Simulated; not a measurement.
A relaxation computed with an electronic-structure code, from input to last step.

```yaml
crystal:
  lattice:
    - [-4.4031742015, 4.4031742015, -4.4031742015]
    - [4.4031742015, -4.4031742015, -4.4031742015]
    - [-4.4031742015, -4.4031742015, 4.4031742015]
  atoms:
    - { symbol: V, position: [0.5025339348, 0.251075778, 0.2532098596], spin: 2.0 }
    - { symbol: Al, position: [0.2488522227, 0.2491875075, 0.5014319208] }
    - { symbol: Al, position: [-0.0001881551, 0.2492213445, 0.7499826502] }
    - { symbol: Al, position: [0.7512762165, -0.0018855829, 0.2498288479] }
    - { symbol: Al, position: [0.7511306562, 0.2491147188, -0.0010804508] }
    - { symbol: Al, position: [0.4997628095, -0.0017205677, 0.5013080624] }
    - { symbol: Al, position: [0.2484117699, -0.0021775591, 0.7476463686] }
    - { symbol: Al, position: [-0.0001614082, 0.7491814068, 0.250027493] }
    - { symbol: Al, position: [0.9976616277, 0.9978825382, 0.9986321384] }
    - { symbol: Al, position: [0.750779533, 0.7516553396, 0.5009420744] }
    - { symbol: Al, position: [0.4998243613, 0.74928908, 0.7500179011] }
    - { symbol: Al, position: [0.2488042446, 0.5005578616, 0.2499238094] }
    - { symbol: Al, position: [0.2485324327, 0.7468418207, -0.001390646] }
    - { symbol: Al, position: [0.0021178545, 0.5001224149, 0.5009354531] }
    - { symbol: Al, position: [0.7508490277, 0.5002449638, 0.752532542] }
    - { symbol: Al, position: [0.4997567466, 0.5004584374, -0.0010115737] }
    - { symbol: "N", position: [0.4988789272, -0.010778892, 0.2486027104] }
    - { symbol: "N", position: [0.2492919483, -0.0012613975, 0.4988348266] }
    - { symbol: "N", position: [0.0005022926, 0.0003819572, 0.7506178362] }
    - { symbol: "N", position: [0.7503223529, 0.748449396, 0.2499629651] }
    - { symbol: "N", position: [0.7487692101, -0.0012596743, -0.0005434811] }
    - { symbol: "N", position: [0.4997971999, 0.7485190223, 0.5004530325] }
    - { symbol: "N", position: [0.2509258327, 0.7498865967, 0.7506227175] }
    - { symbol: "N", position: [-0.0009368012, 0.4996307491, 0.2499568254] }
    - { symbol: "N", position: [0.000579889, 0.7499099129, 0.0012322269] }
    - { symbol: "N", position: [0.7572728756, 0.5074606879, 0.509746969] }
    - { symbol: "N", position: [0.4998105194, 0.4997376619, 0.7493077136] }
    - { symbol: "N", position: [0.2411997694, 0.2457154851, 0.2515138728] }
    - { symbol: "N", position: [0.2492862695, 0.4979494051, -0.0005689935] }
    - { symbol: "N", position: [-0.0008886344, 0.2491635641, 0.5004234299] }
    - { symbol: "N", position: [0.7503420999, 0.2492429335, 0.7492997897] }
    - { symbol: "N", position: [0.4980368084, 0.2449717322, -0.0127366477] }
  host:
    lattice:
      - [0.0, 2.2015871008, 2.2015871008]
      - [2.2015871008, 0.0, 2.2015871008]
      - [2.2015871008, 2.2015871008, 0.0]
    atoms:
      - { symbol: Al, position: [0.0, 0.0, 0.0] }
      - { symbol: "N", position: [0.75, 0.75, 0.75] }
total_charge: 1
basis:
  ecutwfc: 420
  xc_grid: 2
kpoints:
  mp_grid: { grid: [2, 2, 2], shift: [0.5, 0.5, 0.5] }
hamiltonian:
  xc: pbe
scf:
  occupations: { method: gaussian, width: 0.01 }
output:
  forces: true
  stress: false
  eigenvalues: true
  populations: true
  charged_corrections:
    defect_position: [0.5, 0.25, 0.25]
    epsilon: [[8.6591, 0.0, 0.0], [0.0, 8.6591, 0.0], [0.0, 0.0, 8.6591]]
  write_density: true
  write_potential: true
  elf: true
  volumetric_format: npy
magnetization:
  spin_polarized: true
relax:
  adjacent_minimum: "off"
  f_tol: 0.025
  max_steps: 45
```

```bash
dft run input.yaml --threads 4 --pin off --max-ram 10240MiB --backend cpu --events-out ev --progress --plain --runs-dir out
```

These are results of DFT PBE, scalar-relativistic, plane waves, PAW, not measurements.

The cell holds a point defect: V on a Al site (a), charge +1.

Of 7 frames 6 are shown, positions in Å and forces in eV/Å; the SCF threshold varies from step to step. The mark taken_back stands on steps that the optimiser undid.

```xyz
32
Lattice="-4.4032 4.4032 -4.4032 4.4032 -4.4032 -4.4032 -4.4032 -4.4032 4.4032" Properties=species:S:1:pos:R:3:forces:R:3 pbc="T T T" step=1 free_energy_over_end_meV_per_atom=12.52
V    -2.2221   -0.0077   -2.2033    0.2167    0.4156    0.1337
Al   -2.2064   -2.2094    0.0149   -0.4891   -0.3890    0.5287
Al   -2.2041   -4.4005    2.2058    0.0086    0.0149    0.0143
Al   -4.4163    2.2163   -2.1997   -0.3993    0.3324   -0.3769
Al   -2.2057    2.2152   -4.4090   -0.3470    0.3964   -0.3892
Al   -4.4155    0.0008    0.0144   -0.3416   -0.4130    0.3742
Al   -4.3954   -2.1886    2.2078    0.5015    0.4529    0.4630
Al    2.1986   -4.4004   -2.1972    0.0015   -0.0057   -0.0647
Al   -4.3962   -4.3981   -4.3896    0.3405    0.4391    0.3993
Al   -2.2019   -2.2096   -4.4097    0.3577   -0.3947   -0.4269
Al   -2.2040   -4.4009   -2.1976   -0.0062   -0.0100    0.0109
Al    0.0081   -2.2090   -2.1991    0.2576   -0.1939   -0.2078
Al    2.2003   -2.1880   -4.3889    0.4538    0.3528    0.4498
Al   -0.0129   -4.3985   -0.0057   -0.4067    0.3732   -0.3572
Al   -4.4170   -2.2101   -2.1953   -0.5247   -0.4543    0.4651
Al    0.0075    0.0014   -4.4086    0.3001   -0.2542   -0.2658
N    -3.3388    1.1495   -1.0545    1.0258   -1.0006   -1.2183
N    -3.2997   -1.0932    1.1043   -0.0538    0.0240   -0.1438
N    -3.3056   -3.3046    3.3012   -0.1684    0.0095    0.0669
N    -1.1089   -1.0924   -5.4987    0.0202    0.0108    0.2452
N    -3.3001    3.3049   -3.2938   -0.0552   -0.1809   -0.0316
N    -1.1084   -3.2987   -3.2930    0.0393    0.2281   -0.0151
N    -1.1081   -5.5021   -1.1016    0.0502   -0.1463    0.0914
N     1.1035   -3.3047   -1.0952   -0.0508    0.0038    0.2255
N     3.2940   -3.3049   -3.2991    0.0575    0.0565   -0.1499
N    -3.3445   -1.1445   -3.3243    1.1548    0.9321    0.8381
N    -3.2997   -3.2990   -1.1019   -0.0366    0.1648    0.0260
N    -1.0876   -1.1273   -1.0365   -0.7651    0.6657   -1.5801
N     1.0974   -1.0924   -3.2927   -0.2399   -0.0070   -0.0072
N    -1.1024   -3.3045    1.1103    0.2191   -0.0183   -0.0208
N    -5.5057   -1.0929   -1.1020    0.1912    0.0222    0.0178
N    -1.0582    1.1704   -3.3277   -1.3117   -1.4268    0.9056
32
Lattice="-4.4032 4.4032 -4.4032 4.4032 -4.4032 -4.4032 -4.4032 -4.4032 4.4032" Properties=species:S:1:pos:R:3:forces:R:3 pbc="T T T" step=2 free_energy_over_end_meV_per_atom=3.05
V    -2.2155    0.0027   -2.1981    0.1392    0.1296    0.0319
Al   -2.2127   -2.2098    0.0186   -0.2979   -0.2557    0.2713
Al   -2.2047   -4.3991    2.2066    0.0007    0.0019   -0.0002
Al   -4.4217    2.2215   -2.2059   -0.1961    0.1838   -0.2176
Al   -2.2116    2.2208   -4.4115   -0.2457    0.2153   -0.2214
Al   -4.4121   -0.0011    0.0128   -0.2269   -0.2500    0.2240
Al   -4.3967   -2.1884    2.2122    0.3116    0.3014    0.3183
Al    2.1988   -4.4001   -2.1976   -0.0029   -0.0084    0.0129
Al   -4.4034   -4.3978   -4.3946    0.2499    0.2841    0.2650
Al   -2.1951   -2.2163   -4.4151    0.2028   -0.1671   -0.1738
Al   -2.2049   -4.4014   -2.1966   -0.0063    0.0151    0.0020
Al    0.0158   -2.2165   -2.2074    0.0662   -0.0675   -0.1055
Al    2.2077   -2.1846   -4.3836    0.2628    0.2279    0.2362
Al   -0.0115   -4.3963   -0.0022   -0.2021    0.2297   -0.2056
Al   -4.4196   -2.2120   -2.1880   -0.2440   -0.2453    0.2696
Al    0.0054    0.0006   -4.4053    0.1721   -0.1929   -0.1716
N    -3.3117    1.1331   -1.0839    0.4757   -0.4904   -0.5807
N    -3.3034   -1.0931    1.1048   -0.0233   -0.0194   -0.0880
N    -3.3107   -3.3054    3.3031   -0.0679    0.0340    0.0305
N    -1.1079   -1.0909   -5.4943    0.0342   -0.0442    0.0779
N    -3.3059    3.3067   -3.2976   -0.0460   -0.0884   -0.0426
N    -1.1051   -3.2997   -3.2955    0.0660    0.0810   -0.0571
N    -1.1048   -5.5016   -1.0967    0.0466   -0.0743    0.0631
N     1.1031   -3.3059   -1.0903   -0.0422    0.0493    0.0675
N     3.2971   -3.3037   -3.2995    0.0140    0.0412   -0.0828
N    -3.3106   -1.1244   -3.2987    0.5021    0.4481    0.3666
N    -3.3026   -3.2983   -1.0976   -0.0688    0.0681    0.0597
N    -1.1084   -1.1176   -1.0777   -0.3351    0.3465   -0.7772
N     1.0950   -1.0915   -3.2937   -0.0929   -0.0427   -0.0178
N    -1.1008   -3.3038    1.1089    0.0905    0.0281   -0.0143
N    -5.5031   -1.0906   -1.1003    0.0828   -0.0335    0.0312
N    -1.0943    1.1412   -3.3016   -0.6193   -0.7052    0.4286
32
Lattice="-4.4032 4.4032 -4.4032 4.4032 -4.4032 -4.4032 -4.4032 -4.4032 4.4032" Properties=species:S:1:pos:R:3:forces:R:3 pbc="T T T" step=3 free_energy_over_end_meV_per_atom=0.06
V    -2.2064    0.0028   -2.1985    0.0033    0.0310    0.0294
Al   -2.2259   -2.2155    0.0222   -0.0343   -0.0163    0.0368
Al   -2.2051   -4.3993    2.2074    0.0013    0.0005   -0.0024
Al   -4.4242    2.2244   -2.2187    0.0081   -0.0216    0.0027
Al   -2.2270    2.2245   -4.4154   -0.0152    0.0016   -0.0096
Al   -4.4150   -0.0142    0.0143   -0.0022   -0.0088    0.0021
Al   -4.3897   -2.1802    2.2273    0.0248    0.0239    0.0471
Al    2.1978   -4.4000   -2.1952    0.0018    0.0107   -0.0062
Al   -4.3989   -4.3834   -4.3900    0.0142    0.0425    0.0289
Al   -2.1824   -2.2182   -4.4167   -0.0018    0.0151    0.0103
Al   -2.2059   -4.3989   -2.1956    0.0077   -0.0089   -0.0047
Al    0.0142   -2.2173   -2.2198   -0.0178    0.0301    0.0274
Al    2.2205   -2.1785   -4.3794    0.0142   -0.0113    0.0066
Al   -0.0134   -4.3814   -0.0048    0.0087    0.0064    0.0139
Al   -4.4242   -2.2176   -2.1743   -0.0133    0.0086    0.0150
Al    0.0053   -0.0144   -4.4064   -0.0010   -0.0026    0.0065
N    -3.2877    1.1120   -1.1103   -0.0790    0.0742    0.0387
N    -3.3057   -1.0961    1.1066   -0.0103   -0.0060   -0.0132
N    -3.3056   -3.2989    3.3086   -0.0293   -0.0233   -0.0145
N    -1.1035   -1.0975   -5.4981   -0.0033    0.0216    0.0076
N    -3.3109    3.3112   -3.3018   -0.0017   -0.0084   -0.0045
N    -1.0992   -3.3037   -3.3022   -0.0040    0.0039    0.0028
N    -1.0989   -5.4948   -1.0901   -0.0093   -0.0232   -0.0149
N     1.0958   -3.2979   -1.0957    0.0180   -0.0268    0.0198
N     3.2988   -3.2993   -3.2960    0.0107   -0.0153   -0.0200
N    -3.2894   -1.1056   -3.2811   -0.0617   -0.0751   -0.0800
N    -3.3120   -3.3043   -1.0889    0.0201    0.0269   -0.0142
N    -1.1223   -1.1033   -1.1087    0.0877   -0.1044   -0.0033
N     1.0964   -1.0963   -3.2963    0.0022    0.0106   -0.0149
N    -1.1038   -3.2996    1.1063    0.0028   -0.0005   -0.0102
N    -5.5072   -1.0967   -1.0954    0.0138    0.0095    0.0078
N    -1.1203    1.1140   -3.2798    0.0451    0.0355   -0.0910
32
Lattice="-4.4032 4.4032 -4.4032 4.4032 -4.4032 -4.4032 -4.4032 -4.4032 4.4032" Properties=species:S:1:pos:R:3:forces:R:3 pbc="T T T" step=5 free_energy_over_end_meV_per_atom=0.11 taken_back
V    -2.2051    0.0038   -2.1963    0.0003   -0.0030    0.0012
Al   -2.2256   -2.2130    0.0203    0.0110    0.0089    0.0204
Al   -2.2052   -4.3995    2.2071   -0.0002   -0.0001   -0.0005
Al   -4.4261    2.2247   -2.2190   -0.0287   -0.0254   -0.0022
Al   -2.2256    2.2204   -4.4126    0.0105   -0.0094   -0.0207
Al   -4.4194   -0.0155    0.0180   -0.0082   -0.0101   -0.0148
Al   -4.3873   -2.1783    2.2300    0.0287   -0.0265    0.0034
Al    2.1980   -4.3995   -2.1960    0.0002   -0.0001   -0.0006
Al   -4.3941   -4.3804   -4.3851    0.0081    0.0113   -0.0155
Al   -2.1848   -2.2131   -4.4126   -0.0108    0.0091   -0.0206
Al   -2.2052   -4.3995   -2.1961    0.0006    0.0000   -0.0003
Al    0.0158   -2.2175   -2.2191    0.0290    0.0261   -0.0032
Al    2.2184   -2.1828   -4.3828   -0.0104   -0.0095    0.0201
Al   -0.0164   -4.3803   -0.0071   -0.0073    0.0097    0.0152
Al   -4.4262   -2.2175   -2.1731   -0.0283    0.0261    0.0020
Al    0.0091   -0.0155   -4.4103    0.0088   -0.0110    0.0156
N    -3.3024    1.1071   -1.1108    0.0870    0.0956   -0.0156
N    -3.3052   -1.0960    1.1057   -0.0130    0.0125   -0.0008
N    -3.3045   -3.2977    3.3101    0.0030   -0.0059    0.0094
N    -1.1051   -1.0961   -5.4979    0.0129    0.0140    0.0010
N    -3.3086    3.3088   -3.3003   -0.0043   -0.0028    0.0069
N    -1.1018   -3.3015   -3.3005    0.0050    0.0025    0.0086
N    -1.1018   -5.4976   -1.0919    0.0047   -0.0021   -0.0071
N     1.0979   -3.2998   -1.0947   -0.0122   -0.0124    0.0009
N     3.2981   -3.2998   -3.2974    0.0125   -0.0128   -0.0009
N    -3.3026   -1.1000   -3.2814    0.0890   -0.0926    0.0152
N    -3.3086   -3.3014   -1.0918   -0.0039    0.0023   -0.0070
N    -1.1077   -1.0999   -1.1108   -0.0898   -0.0939   -0.0158
N     1.0987   -1.0981   -3.2992    0.0026    0.0054   -0.0090
N    -1.1059   -3.2976    1.1040   -0.0037   -0.0058   -0.0093
N    -5.5091   -1.0981   -1.0931   -0.0036    0.0058    0.0094
N    -1.1077    1.1073   -3.2815   -0.0895    0.0940    0.0147
32
Lattice="-4.4032 4.4032 -4.4032 4.4032 -4.4032 -4.4032 -4.4032 -4.4032 4.4032" Properties=species:S:1:pos:R:3:forces:R:3 pbc="T T T" step=6 free_energy_over_end_meV_per_atom=0.00
V    -2.2058    0.0036   -2.1969    0.0101    0.0015    0.0088
Al   -2.2276   -2.2165    0.0238   -0.0012   -0.0021    0.0034
Al   -2.2052   -4.3995    2.2070   -0.0003    0.0001    0.0010
Al   -4.4253    2.2242   -2.2187    0.0000   -0.0001    0.0009
Al   -2.2277    2.2242   -4.4162    0.0005    0.0004    0.0007
Al   -4.4164   -0.0139    0.0153   -0.0023   -0.0006    0.0024
Al   -4.3882   -2.1791    2.2296    0.0012    0.0017    0.0021
Al    2.1980   -4.3995   -2.1961   -0.0002    0.0011    0.0016
Al   -4.3973   -4.3822   -4.3883    0.0041    0.0039    0.0054
Al   -2.1825   -2.2170   -4.4163    0.0000    0.0015    0.0014
Al   -2.2052   -4.3995   -2.1962    0.0002    0.0000    0.0011
Al    0.0149   -2.2167   -2.2186    0.0003   -0.0002    0.0013
Al    2.2206   -2.1792   -4.3792   -0.0003    0.0019    0.0017
Al   -0.0135   -4.3819   -0.0045   -0.0001    0.0009    0.0007
Al   -4.4254   -2.2170   -2.1734    0.0002    0.0008    0.0007
Al    0.0063   -0.0139   -4.4074    0.0006   -0.0004    0.0000
N    -3.2924    1.1152   -1.1089    0.0014    0.0008   -0.0028
N    -3.3063   -1.0958    1.1062    0.0014   -0.0006   -0.0024
N    -3.3061   -3.2999    3.3084   -0.0009   -0.0017   -0.0028
N    -1.1040   -1.0958   -5.4981   -0.0007   -0.0009   -0.0016
N    -3.3107    3.3102   -3.3016   -0.0013    0.0009   -0.0020
N    -1.0996   -3.3027   -3.3016    0.0011   -0.0022   -0.0020
N    -1.0996   -5.4963   -1.0905   -0.0001    0.0004   -0.0013
N     1.0969   -3.3000   -1.0949    0.0006   -0.0005   -0.0022
N     3.2992   -3.2999   -3.2970   -0.0014   -0.0023   -0.0024
N    -3.2924   -1.1079   -3.2832   -0.0020   -0.0035   -0.0038
N    -3.3106   -3.3027   -1.0905   -0.0005   -0.0010   -0.0006
N    -1.1178   -1.1079   -1.1088   -0.0065    0.0021   -0.0074
N     1.0970   -1.0959   -3.2973    0.0014   -0.0008   -0.0003
N    -1.1042   -3.3000    1.1059   -0.0002    0.0007   -0.0006
N    -5.5073   -1.0958   -1.0949    0.0001   -0.0005   -0.0014
N    -1.1177    1.1153   -3.2833   -0.0051   -0.0012    0.0004
32
Lattice="-4.4032 4.4032 -4.4032 4.4032 -4.4032 -4.4032 -4.4032 -4.4032 4.4032" Properties=species:S:1:pos:R:3:forces:R:3 pbc="T T T" step=7 free_energy_over_end_meV_per_atom=0.00
V    -2.2055    0.0037   -2.1964    0.0041   -0.0006    0.0045
Al   -2.2277   -2.2168    0.0239    0.0005   -0.0003    0.0004
Al   -2.2052   -4.3995    2.2070    0.0002    0.0002    0.0006
Al   -4.4253    2.2242   -2.2187   -0.0004    0.0001    0.0003
Al   -2.2277    2.2242   -4.4162    0.0008    0.0001    0.0000
Al   -4.4165   -0.0139    0.0152   -0.0001    0.0001    0.0000
Al   -4.3882   -2.1790    2.2297   -0.0001   -0.0002   -0.0005
Al    2.1980   -4.3995   -2.1961    0.0001    0.0000    0.0000
Al   -4.3971   -4.3819   -4.3880    0.0008    0.0000    0.0006
Al   -2.1825   -2.2169   -4.4162   -0.0007    0.0006    0.0003
Al   -2.2052   -4.3995   -2.1962    0.0000    0.0001    0.0007
Al    0.0149   -2.2167   -2.2186    0.0017   -0.0015   -0.0009
Al    2.2206   -2.1790   -4.3792   -0.0001    0.0002    0.0002
Al   -0.0134   -4.3818   -0.0044    0.0004   -0.0011    0.0009
Al   -4.4254   -2.2170   -2.1735    0.0006    0.0010   -0.0008
Al    0.0062   -0.0140   -4.4074    0.0003    0.0001   -0.0005
N    -3.2924    1.1153   -1.1089    0.0002    0.0000   -0.0006
N    -3.3062   -1.0958    1.1060   -0.0004   -0.0001    0.0002
N    -3.3062   -3.3000    3.3082    0.0002   -0.0003    0.0000
N    -1.1041   -1.0958   -5.4982    0.0004    0.0000    0.0000
N    -3.3108    3.3103   -3.3017   -0.0005   -0.0002   -0.0008
N    -1.0995   -3.3029   -3.3017    0.0002    0.0005    0.0001
N    -1.0996   -5.4961   -1.0905    0.0003    0.0003    0.0001
N     1.0969   -3.3000   -1.0951   -0.0009    0.0008   -0.0005
N     3.2991   -3.3000   -3.2971    0.0001   -0.0001    0.0001
N    -3.2924   -1.1079   -3.2832   -0.0016   -0.0020   -0.0022
N    -3.3107   -3.3029   -1.0905   -0.0003   -0.0006    0.0002
N    -1.1178   -1.1080   -1.1089   -0.0036    0.0019   -0.0015
N     1.0971   -1.0959   -3.2972   -0.0008    0.0001    0.0000
N    -1.1042   -3.3000    1.1060    0.0000    0.0002   -0.0006
N    -5.5073   -1.0959   -1.0950   -0.0004   -0.0001    0.0002
N    -1.1179    1.1153   -3.2832   -0.0009    0.0007   -0.0006
```

The run took 2.4 min on 4 threads of Arm Neoverse V1 (shared host), peak memory 1.2 GiB.